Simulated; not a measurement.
SCF log, CdCu₂SnSe₄

CdCu₂SnSe₄ is taken as an experimental structure (space group I-42m), 8 atoms in the cell. Sizeable forces remain on the atoms, so the positions aren't those of the computed minimum. Source: COD entry 1531985; the sample's temperature and pressure aren't taken into account, and it need not be the stable phase.

Level of theory: DFT, PBE+U, PAW, plane waves, scalar-relativistic (development build ahead of 0.2.0).

Input:

```yaml
crystal:
  lattice:
    - [-2.91685, 2.91685, 5.70195]
    - [2.91685, -2.91685, 5.70195]
    - [2.91685, 2.91685, -5.70195]
  atoms:
    - { symbol: Se, position: [0.39975, 0.39975, 0.5242] }
    - { symbol: Se, position: [0.60025, 0.12445, 0.0] }
    - { symbol: Se, position: [0.87555, 0.87555, 0.4758] }
    - { symbol: Se, position: [0.12445, 0.60025, 0.0] }
    - { symbol: Sn, position: [0.5, 0.5, 0.0] }
    - { symbol: Cd, position: [0.0, 0.0, 0.0] }
    - { symbol: Cu, position: [0.75, 0.25, 0.5] }
    - { symbol: Cu, position: [0.25, 0.75, 0.5] }
hamiltonian:
  xc: pbe
  pseudopotentials: { kind: paw }
  hubbard: { sites: [{ species: Cu, l: d, u_eff: 5.8 }] }
basis:
  ecutwfc: 420
kpoints:
  mp_grid: { grid: [4, 4, 5] }
scf:
  occupations: { method: fermi_dirac, width: 0.03 }
  lower_state_search: "off"
output:
  forces: true
  stress: true
```

Launched as:
```sh
dft run input.yaml --threads 2 --pin off --max-ram 5120MiB --backend cpu --events-out ev --progress --plain --runs-dir out
```

Program output, abridged:

```
Warning: crystal.symmetry: narrowed to the stabiliser of the k-point mesh — unitary ops 8 → 2; excluded 6 operations that carry a point of the 4×4×5 mesh (shift [0, 0, 0]) off the mesh (the run samples exactly the mesh kpoints.mp_grid names, as under crystal.symmetry.detect: false, and its converged state has the mesh's symmetry, not the crystal's; [...]
Se: projections on atomic orbitals take those of the free atom [Ar] 3d10 4s2 4p4, of charge +0.00 (hamiltonian.pseudopotentials.projection_atoms); the dataset's partial waves leave at most 2.3e-6 of an orbital's norm unspanned inside its sphere
Sn: projections on atomic orbitals take those of the free atom [Kr] 4d10 5s2 5p2, of charge +0.00 (hamiltonian.pseudopotentials.projection_atoms); the dataset's partial waves leave at most 5.0e-6 of an orbital's norm unspanned inside its sphere
Cd: projections on atomic orbitals take those of the free atom [Ar 3d10] 4s2 4p6 4d10 5s2, of charge +0.00 (hamiltonian.pseudopotentials.projection_atoms); the dataset's partial waves leave at most 1.3e-5 of an orbital's norm unspanned inside its sphere
Cu: projections on atomic orbitals take those of the free atom [Ne] 3s2 3p6 3d10 4s1, of charge +0.00 (hamiltonian.pseudopotentials.projection_atoms); the dataset's partial waves leave at most 2.0e-6 of an orbital's norm unspanned inside its sphere
Pseudopotentials: kind: paw
Pseudopotential: Se, paw, valence charge 16, recommended cutoff 420 eV (normal), Se.paw
Pseudopotential: Sn, paw, valence charge 14, recommended cutoff 420 eV (normal), Sn.paw
Pseudopotential: Cd, paw, valence charge 20, recommended cutoff 420 eV (normal), Cd.paw
Pseudopotential: Cu, paw, valence charge 19, recommended cutoff 420 eV (normal), Cu.paw
Functional definition: PBE
Crystal: 8 atoms, lattice volume = 194.049 Å³
Basis set: ecut = 420 eV, 3787 PW (Γ), exchange–correlation on 96×96×96 points (8 copies of the dense FFT grid, shifted against one another)
Bands: 76, of which v1, the nominal top of the filled ones, is band 68 counted from 1 (67 counted from 0)
Symmetry: 2 space group operations
k-points: 27 of 80 (time reversal used)
Non-local potential: Se, projectors of the file, l = 0: 2, l = 1: 2, l = 2: 3, l = 3: 1
Non-local potential: Sn, projectors of the file, l = 0: 2, l = 1: 2, l = 2: 2, l = 3: 2
Non-local potential: Cd, projectors of the file, l = 0: 3, l = 1: 2, l = 2: 2, l = 3: 1
Non-local potential: Cu, projectors of the file, l = 0: 3, l = 1: 2, l = 2: 3, l = 3: 1
Initial density: superposition of atomic densities (chi_scale 0.1, normalization cell, long waves of neutral atoms under a Hubbard term (reshape's long-wave potential 0.03 eV rms, cloud 2.64 Å wide))
Initial wavefunctions: pseudopotential atomic-orbital guess
Functional: x = pbe(κ = 0.804, μ = 0.2195149727645171), c = pbe(β = 0.06672455060314922)
SCF iter   1: F=—  HF=-49409.266875 eV  |F-HF|=—  |Δ(HF+E_count)|=         —  Δρ=5.35e-2  dr2=6.02e0  ethr=3.10e-3  ⟨swp⟩=6.0  Hψ=7277  notcnv=0
preconditioner: auto → Resta (q_TF=auto, 2.571 Å⁻¹)  ε∞=4.4  [insulator: Δε(μ)=0.431 eV  Ē_g=12.230 eV  σ=0.030 eV  W_gap=1.00  n_scr=60 (ndim 8)  ℏωp=22.6 eV  f_vac=0.098  D(μ)=0.00/eV (n_scr^D=0)  ε∞_Penn≈4.4]
SCF iter   2: F=—  HF=-49407.695083 eV  |F-HF|=—  |Δ(HF+E_count)|=    1.57e0  Δρ=2.92e-2  dr2=1.07e0  ethr=3.10e-3  ⟨swp⟩=3.0  Hψ=4283  notcnv=0  defer=71
SCF iter   3: F=—  HF=-49407.470899 eV  |F-HF|=—  |Δ(HF+E_count)|=   2.24e-1  Δρ=1.73e-2  dr2=5.60e-1  ethr=7.83e-4  ⟨swp⟩=2.0  Hψ=4438  notcnv=0  defer=71
SCF iter   4: F=—  HF=-49407.324687 eV  |F-HF|=—  |Δ(HF+E_count)|=   1.46e-1  Δρ=7.89e-3  dr2=7.83e-2  ethr=4.12e-4  ⟨swp⟩=3.0  Hψ=2768  notcnv=0  defer=71
SCF iter   5: F=—  HF=-49407.324119 eV  |F-HF|=—  |Δ(HF+E_count)|=   5.68e-4  Δρ=2.20e-3  dr2=8.62e-3  ethr=5.76e-5  ⟨swp⟩=2.0  Hψ=3126  notcnv=0  defer=71
SCF iter   6: F=—  HF=-49407.325719 eV  |F-HF|=—  |Δ(HF+E_count)|=   1.60e-3  Δρ=6.00e-4  dr2=7.91e-4  ethr=6.34e-6  ⟨swp⟩=2.0  Hψ=2699  notcnv=0  defer=71
SCF iter   7: F=—  HF=-49407.326535 eV  |F-HF|=—  |Δ(HF+E_count)|=   8.15e-4  Δρ=3.68e-4  dr2=2.88e-4  ethr=5.82e-7  ⟨swp⟩=2.0  Hψ=3494  notcnv=0  defer=71
SCF iter   8: F=—  HF=-49407.326653 eV  |F-HF|=—  |Δ(HF+E_count)|=   1.19e-4  Δρ=1.29e-4  dr2=2.01e-5  ethr=2.12e-7  ⟨swp⟩=2.0  Hψ=3494  notcnv=0  defer=71
SCF iter   9: F=—  HF=-49407.326689 eV  |F-HF|=—  |Δ(HF+E_count)|=   3.60e-5  Δρ=4.04e-5  dr2=2.40e-6  ethr=1.48e-8  ⟨swp⟩=2.0  Hψ=3574  notcnv=0  defer=71
SCF iter  10: F=-49407.326691 eV  HF=-49407.326691 eV  |F-HF|=9.55e-9  |Δ(HF+E_count)|=   2.02e-6  Δρ=7.76e-6  dr2=9.60e-8  ethr=7.35e-11  ⟨swp⟩=4.0  Hψ=9671  notcnv=0
SCF 1 converged in 10 iterations: F = -49407.326691 eV  dr2 = 9.60e-8
  greatest PAW one-centre occupation: 1.000 electrons in one spin orbital (limit 2), on the Cd atom at site 5 (counted from 0), in its partial waves of l = 0
SCF converged after 10 iterations
Free energy (F): -49407.326691 eV
Harris-Foulkes:  -49407.326691 eV  (|F-HF|=9.55e-9)
Internal energy: -49407.326642 eV  (E = F + TS)
E sigma→0 (E₀):  -49407.326667 eV
Entropy (-TS):   -0.000049 eV (-0.006 meV/atom)
Fermi energy:    8.500991 eV
--- Per-component energies (eV) ---
  E_band       = -3144.005491
  E_kinetic    = 1771.484751
  E_local      = -26001.771281  (includes V_loc(G=0)·N_el)
  E_nonlocal   = -1571.214746
  E_hartree    = 12313.599268
  E_xc         = -1152.046138
  E_vxc        = -937.626361  (∫ρ·V_xc dr)
  E_hubbard    = 0.576239  (on-site DFT+U / exact-exchange correction)
  E_vhub       = -56.264728  (the Hubbard potential's part of the band-sum identity)
  E_paw        = -19219.899708  (= ΣΔE_a)
  E_vpaw       = -975.817663  (= ΣTr[D̂ρ^β])
  E_aug_tail   = -0.001766  (compensation charges beyond the density's cutoff)
  E_ewald      = -15548.053263
  E_smearing   = -0.000049  (= −TS)
  E_closure    = 0.000000  (closes the sum)
  Σ components = -49407.326691   (vs F -49407.326691, Δ=0.00e0)
--- Forces (eV/Å), atoms counted from 1 ---
  atom   1  Se    -0.38988225    -0.38988225     0.22976717
  atom   2  Se    -0.38893844     0.38938525    -0.22820124
  atom   3  Se     0.38860490     0.38860490     0.22890930
  atom   4  Se     0.38938525    -0.38893844    -0.22820124
  atom   5  Sn     0.00057459     0.00057459    -0.00083995
  atom   6  Cd     0.00029991     0.00029991    -0.00020702
  atom   7  Cu     0.00003028    -0.00007446    -0.00061390
  atom   8  Cu    -0.00007446     0.00003028    -0.00061390
  max |Σ_I F_I| component: 7.78e-7 eV/Å
--- Stress (GPa, compression-positive) ---
        3.691428      -0.000651      -0.002494
       -0.000651       3.691428      -0.002494
       -0.002494      -0.002494       3.767375
  P = ⅓ Tr σ = 3.7167 GPa (37.167 kbar)
```

The mesh has less symmetry than the lattice, which lowers the symmetry of the run.

The run took 29 s on 2 threads of Arm Neoverse V1, on a shared host, peak memory 0.88 GiB.
